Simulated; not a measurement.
**TaAl3 on a mismatched substrate**

The calculation used DFT r2SCAN, scalar-relativistic, plane waves, PAW. Run with 500 eV cutoff, 10×10×4 k-mesh, Gaussian smearing of 0.10 eV, no spin polarisation.

Reference structure (relaxed):

```xyz
8
Lattice="3.8360 0.0000 0.0000 0.0000 3.8360 0.0000 0.0000 0.0000 8.5042" Properties=species:S:1:pos:R:3 pbc="T T T"
Ta    1.9180    1.9180    0.0000
Ta    0.0000    0.0000    4.2521
Al    0.0000    0.0000    0.0000
Al    0.0000    1.9180    2.1260
Al    1.9180    0.0000    2.1260
Al    1.9180    1.9180    4.2521
Al    1.9180    0.0000    6.3781
Al    0.0000    1.9180    6.3781
```

The a-b plane is strained alike in both directions, as on a substrate, while c and the atoms relax within the symmetry that the strain leaves. Stress is positive in compression; energies are free energies at the smearing used, per atom. In a metal the modulus and the response of c depend on the k mesh and the smearing, and in simple metals such as Al they can be off by tens of per cent.

Spin–orbit coupling is left out, which can shift energies with elements as heavy as these.

```csv
strain (%),c (Å),σ in plane (GPa),ΔE (meV/atom)
-4.5,8.6483,19.72,78.45
-3.0,8.6018,12.15,33.16
-1.5,8.5548,5.58,7.80
+0.0,8.5042,-0.07,0.00
+1.5,8.4550,-4.93,7.56
+3.0,8.4016,-9.06,28.48
+4.5,8.3461,-12.55,60.97
```

Q: Get the biaxial modulus twice, from the stresses and from the energies of the innermost pair.

A: From stress: M = −Δσ/Δε = (5.58 − (-4.93)) / 0.030 = 350 GPa. Two in-plane directions each store σε/2, so the energy density is Mε²: M = (mean ΔE)/(V ε²) = 7.68 meV / (15.643 Å³ × 0.015²) × 0.16022 GPa Å³/meV = 350 GPa. The two agree.

Q: How well does Mε², with M from the stresses, predict the outermost points?

A: 69.2 meV predicted against 78.4 computed at -4.5 %; 69.2 meV predicted against 61.0 computed at +4.5 %. Compression costs more than stretching, the usual sign of bonds that stiffen as they shorten.

Q: How does c respond, and up to what thickness can a film with 1 % or 2 % misfit stay coherent on a thick substrate?

A: c answers with ε_c = −0.39 ε. In an isotropic solid that ratio is 2ν/(1 − ν), so ν = r/(2 + r) = 0.16. A film of thickness h stores Mε²h per area, 35.0 mJ/m² per nm at 1 %. The Matthews–Blakeslee balance for pure edge misfit dislocations, h = b/(8πf(1 + ν)) × (ln(h/b) + 1), with b taken as the in-plane vector a = 3.84 Å, solved by iteration, gives 4.6 nm at f = 1 % and 1.6 nm at 2 %. This is an isotropic estimate in which the moduli cancel; the real Burgers vector, glide system, anisotropy and slow kinetics can shift it by a factor of a few, mostly upward.

Cost: 7 runs of about 6.1 core-minutes in all, on Intel Xeon 6975P-C (Granite Rapids) (shared hosts).